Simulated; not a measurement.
**BiPd₃: energy from the work of forces and stress**

```
CELL_PARAMETERS angstrom
0.00000 3.26309 3.26309
3.26309 0.00000 3.26309
3.26309 3.26309 0.00000
ATOMIC_POSITIONS crystal
Bi 0.50000 0.50000 0.50000
Pd 0.75000 0.75000 0.75000
Pd 0.25000 0.25000 0.25000
Pd 0.00000 0.00000 0.00000
```

Method: DFT PBE, scalar-relativistic, plane waves, PAW.

Cutoff 420 eV; k points 12×12×12 on the computed 4-atom cell (Γ-centred); Gaussian smearing, width 0.10 eV; no spin polarisation.

At the start the stress (GPa, compression positive, xx yy zz yz xz xy) is 3.89 3.89 3.89 0.00 0.00 0.00 and all forces are under 0.005 eV/Å. Each variant moves atoms by u and then strains the cell by ε, so an atom ends at (r + u)(1 + ε); shears are tensor components, each standing twice in ε. The starting volume is 69.49 Å³.

Variant 1: strain (xx yy zz yz xz xy, %) 2.69 2.69 2.69 0.00 0.00 0.00. There the stress is -5.36 -5.36 -5.36 0.00 0.00 0.00 GPa.

Variant 2: strain (xx yy zz yz xz xy, %) 2.37 2.37 2.37 0.00 0.00 0.00. There the stress is -4.46 -4.46 -4.46 0.00 0.00 0.00 GPa.

Variant 3: strain (xx yy zz yz xz xy, %) 0.71 0.71 0.71 0.00 0.00 0.00. There the stress is 1.04 1.04 1.04 0.00 0.00 0.00 GPa.

Variant 4: strain (xx yy zz yz xz xy, %) 1.71 1.71 1.71 0.00 0.00 0.00. There the stress is -2.45 -2.45 -2.45 0.00 0.00 0.00 GPa.

Problem. Estimate each change of free energy from forces and stresses by the trapezoid rule along the path (r + tu)(1 + tε), t from 0 to 1, and compare with the computed change.

Solution. The derivative of the energy along the path is −F·u(1 + tε) for the atoms and −V σ(1 + tε)⁻¹ : ε for the cell, with F, σ and V taken at t (σ positive in compression; 1 eV/Å³ = 160.2 GPa). Averaging t = 0 and t = 1 gives, in meV per atom:
| variant | work on atoms | work on cell | sum | computed |
| --- | --- | --- | --- | --- |
| 1 | 0.0 | 7.8 | 7.8 | 10.1 |
| 2 | 0.0 | 3.0 | 3.0 | 4.7 |
| 3 | 0.0 | -5.7 | -5.7 | -5.6 |
| 4 | 0.0 | -3.8 | -3.8 | -3.1 |

The rule is exact for a quadratic energy surface and overshoots a term ct³ by c/2, so the difference between the last two columns measures the net anharmonic part along the path (terms of opposite sign can cancel, and the finite basis adds a little): 1 to 35 % here.

Spin–orbit coupling is left out, which can shift energies with elements as heavy as these.

Run times: 5 timed runs behind this (PBE single point; inputs of 4 atoms) needed 20 to 40 s of wall time each (median 23 s), on one thread (processor not recorded). Launch command: `dft run input.yaml --threads 1 --pin off --max-ram 1331MiB --backend cpu --events-out ev --progress --plain --runs-dir out`. The program was a development build.
